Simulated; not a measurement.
Equation of state of TiPd

```cif
data_structure
_symmetry_space_group_name_H-M 'Pm-3m'
_symmetry_Int_Tables_number 221
_cell_length_a 3.1800
_cell_length_b 3.1800
_cell_length_c 3.1800
_cell_angle_alpha 90.000
_cell_angle_beta 90.000
_cell_angle_gamma 90.000
_cell_volume 32.16
loop_
_atom_site_label
_atom_site_type_symbol
_atom_site_symmetry_multiplicity
_atom_site_Wyckoff_symbol
_atom_site_fract_x
_atom_site_fract_y
_atom_site_fract_z
_atom_site_occupancy
Ti1 Ti 1 b 0.50000 0.50000 0.50000 1
Pd1 Pd 1 a 0.00000 0.00000 0.00000 1
```

The runs use the primitive cell with vectors (3.180, 0.000, 0.000), (0.000, 3.180, 0.000), (0.000, 0.000, 3.180) Å, to which the k mesh refers.

The cell is COD entry 1523469, as deposited and not checked against the literature; nothing was relaxed.

Spin polarisation is left out, and whether a magnetic state lies lower isn't shown here.

Methods: DFT, PBE, all-electron LAPW, scalar-relativistic; DFT, PBE, PAW with the program's default frozen-core files, scalar-relativistic.

For LAPW: a Γ-centred 13×13×13 k mesh, Fermi–Dirac smearing of 0.08 eV, basis error target 0.5 meV/atom, no spin polarisation. PAW takes a cutoff of 420 eV at this cell. The runs share mesh, smearing and spin set-up. Plane-wave (PAW) pressures include the program's estimate of the Pulay term.

The cell above is scaled evenly, with fractional coordinates and shape held.

Problem. Estimate the equilibrium volume and bulk modulus that LAPW (all electrons) gives for this fixed shape.

Solution. V0 = 16.03 Å³/atom, B0 = 152 GPa, B0′ = 4.6, from a third-order Birch–Murnaghan fit to these pressures:
```tsv
V/V(cell)	V (Å³/atom)	P, LAPW (GPa)	P, PAW (GPa)
0.9600	15.436	6.24	6.28
0.9800	15.757	2.70	2.74
1.0000	16.079	-0.47	-0.43
1.0200	16.400	-3.30	-3.26
1.0400	16.722	-5.82	-5.79
```

PAW's V0 lies 0.02 % from the all-electron value and its B0 0.0 %. Symmetry fixes shape and coordinates here, so this is the relaxed modulus.

Run times: 10 timed runs behind this (inputs of 2 atoms) took 3.6 to 35 s of wall time each (median 19 s), on one thread of Arm Neoverse V2. Launch command: `dft run input.yaml --threads 1 --pin off --max-ram 2048MiB --backend cpu --events-out ev --progress --plain --runs-dir out`. The hosts were shared, and the program was a development build.
